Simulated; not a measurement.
**Li as a substitutional atom in several crystals**

Calculated with a plane-wave PAW code (scalar-relativistic, PAW set soft_2), not measured. Atoms are relaxed in small periodic supercells at the host's cell. Distances are those to the atoms of the nearest element, out to 1.25 times the shortest (mean and range); atoms of other elements can lie among them. They are left out where the atom moved off its site or the cell is too small to hold the shell. Moments under 0.05 μB aren't shown.

```
                   host  gap of the host (eV)  method  host atoms  nearest element, host → defect (Å)  notes
 MgO (group 225), on Mg                   4.6  PBEsol          32                    6 O: 2.11 → 2.15      –
 MgO (group 225), on Mg                   4.5     PBE          32                    6 O: 2.13 → 2.17      –
 ZnS (group 216), on Zn                   2.1  PBEsol          32                    4 S: 2.32 → 2.36      –
 ZnS (group 216), on Zn                   2.0     PBE          32                    4 S: 2.36 → 2.40      –
PbTe (group 225), on Pb                   0.8     PBE          32                                   ?      –
 ZnO (group 186), on Zn                   0.7     PBE          36                    4 O: 2.00 → 2.01  a b c
 ZnO (group 186), on Zn                   0.7  PBEsol          36                    4 O: 1.97 → 1.98  a b c
PbTe (group 225), on Pb                   0.6  PBEsol          32                   6 Te: 3.22 → 3.18      –
```

Notes: a, bands were filled unevenly over the k points at some point of the run; b, the moment set at the start was not kept; c, the odd electron ends without a moment, so a state with one unpaired electron may lie lower.

Question: What does the calculation give for the withheld row?

Answer: nearest element, host → defect (Å): 6 Te: 3.28 → 3.24.

Caveats: atoms kept the symmetry of the start, so a distorted state could lie lower; the neutral cell holds a carrier in a band of the host; small cells.

Cost: 46 of the runs behind this needed 0.63 to 92 s of wall time each (median 6.1 s), on 8 threads of various Arm Neoverse processors. Among them: PBEsol cell relaxation (4 runs, 2 to 4 atoms), 1.3 to 6.4 s each; PBE cell relaxation (4 runs, 2 to 4 atoms), 1.5 to 7.3 s each; PBEsol single point (4 runs, 32 to 36 atoms), 1.4 to 12 s each; PBEsol phonon run (4 runs), 4.1 to 42 s each; PBEsol relaxation (7 runs, 32 to 36 atoms), 3 to 92 s each; PBE relaxation (7 runs, 32 to 36 atoms), 3.6 to 86 s each. The times give a sense of scale, and aren't a controlled comparison. The machines were shared, and the program was a development build.
